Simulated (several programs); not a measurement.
Many methods on one cell: SrCd₂P₂ (P-3m1)

SrCd₂P₂ (P-3m1) from a database structure, relaxed with r2SCAN in the unnamed code, was computed with several methods. The symmetry is P-3m1 (No. 164, trigonal); a = 4.356 Å, c = 7.300 Å in the conventional setting, 23.99 Å³ an atom. Sr is surrounded by 6 P at 3.13 Å; Cd is surrounded by 4 P at 2.64–2.78 Å; P is surrounded by 4 Cd at 2.64–2.78 Å and 3 Sr at 3.13 Å. The values are computed, spin-unpolarised, and not measurements.

```cif
data_structure
_symmetry_space_group_name_H-M 'P-3m1'
_symmetry_Int_Tables_number 164
_cell_length_a 4.3563
_cell_length_b 4.3563
_cell_length_c 7.3000
_cell_angle_alpha 90.000
_cell_angle_beta 90.000
_cell_angle_gamma 120.000
_cell_volume 119.97
loop_
_atom_site_label
_atom_site_type_symbol
_atom_site_symmetry_multiplicity
_atom_site_Wyckoff_symbol
_atom_site_fract_x
_atom_site_fract_y
_atom_site_fract_z
_atom_site_occupancy
Sr1 Sr 1 a 0.00000 0.00000 0.00000 1
Cd1 Cd 2 d 0.33333 0.66667 0.63484 1
P1 P 2 d 0.66667 0.33333 0.74559 1
```

Gaps and times are for a single point on this cell; volume and bulk modulus come from each method's own relaxation or energy curve at fixed shape, which is too stiff where a cell has free coordinates or axes. Times are rough, from shared hosts (Arm Neoverse V1; Arm Neoverse V2), and each method has its own mesh and cell size. A double dagger marks a value from a curve with shape and coordinates held. PM7 (MOPAC): levels, charges or heat of formation failed a check of plausibility, so no values are given. A star marks a curve whose lowest point is an end point. PM6 (MOPAC), PM7 (MOPAC), GFN1-xTB (tblite), GFN2-xTB (tblite) treat a cluster of cells at its zone centre, which samples few k points: where these miss a band edge, the gap comes out too large for that reason alone. Gaps from k meshes are read at a limited set of points (mesh, symmetry points, PBE's band edges), so each method's own least gap may be somewhat smaller. xTB and the PM methods were fitted mostly to molecules, and can miss a solid's gap by electronvolts. Minimal bases can be far off for gaps. Times of the plane-wave rungs are withheld (a dash), since they come from other jobs, hosts and meshes; the meshes of hybrids and Hartree-Fock don't converge their gaps to the digits shown. GLLB-SC's gap includes the derivative discontinuity. d marks a direct gap, i an indirect one (no mark: not told apart), a dash a value that wasn't computed or didn't pass its checks.

| method | kind | gap (eV) | own volume (Å³/atom) | bulk modulus (GPa) | atoms computed | processor time |
| --- | --- | --- | --- | --- | --- | --- |
| PBEsol | semilocal | – | 23.11 | – | 5 | – |
| light PBE (260 eV, its own mesh) | light plane-wave | 0.82 d | – | – | 5 | 2.4 s |
| GFN1-xTB (tblite) | tight binding | 1.02 | – | – | cluster | – |
| PM6 (MOPAC) | semi-empirical | 4.32 | – | – | cluster | – |
| PM7 (MOPAC) | semi-empirical | – | – | – | cluster | – |
| GFN2-xTB (tblite) | tight binding | 0.53 | – | – | cluster | – |
| PBE/SZV (CP2K) | small basis | 0.62 d | 26.66*‡ | – | 5 | – |
| PBE | semilocal | 0.76 d | 24.32 | 57‡ | 5 | – |
| LDA | semilocal | 0.56 d | 22.33 | – | 5 | – |
| PBE/DZVP (CP2K) | small basis | 0.74 d | 24.67‡ | 56‡ | 5 | – |
| r2SCAN | semilocal | 1.22 d | 23.99 | 63‡ | 5 | – |
| GLLB-SC (GPAW) | model potential | 1.68 | – | – | 5 | – |
| PBE+SOC | semilocal | 0.74 d | – | – | 5 | – |
| PBE0 | hybrid | 2.09 d | – | – | 5 | – |
| HSE06 | hybrid | 1.48 d | – | – | 5 | – |
| r2SCANh | hybrid | 1.68 d | – | – | 5 | – |
| DDH-PBE0 | hybrid | 1.20 d | – | – | 5 | – |

Against HSE06 (1.48 eV) the nearest gap at the points sampled is that of r2SCANh (+0.19 eV) and the farthest that of PM6 (MOPAC) (+2.84 eV). HSE06 is only a yardstick of convenience, and nearness to it can be luck.

Volumes against r2SCAN's: PBEsol -3.7 %, PBE +1.3 %, LDA -7.0 %.

Only the rows marked +SOC include spin-orbit coupling.
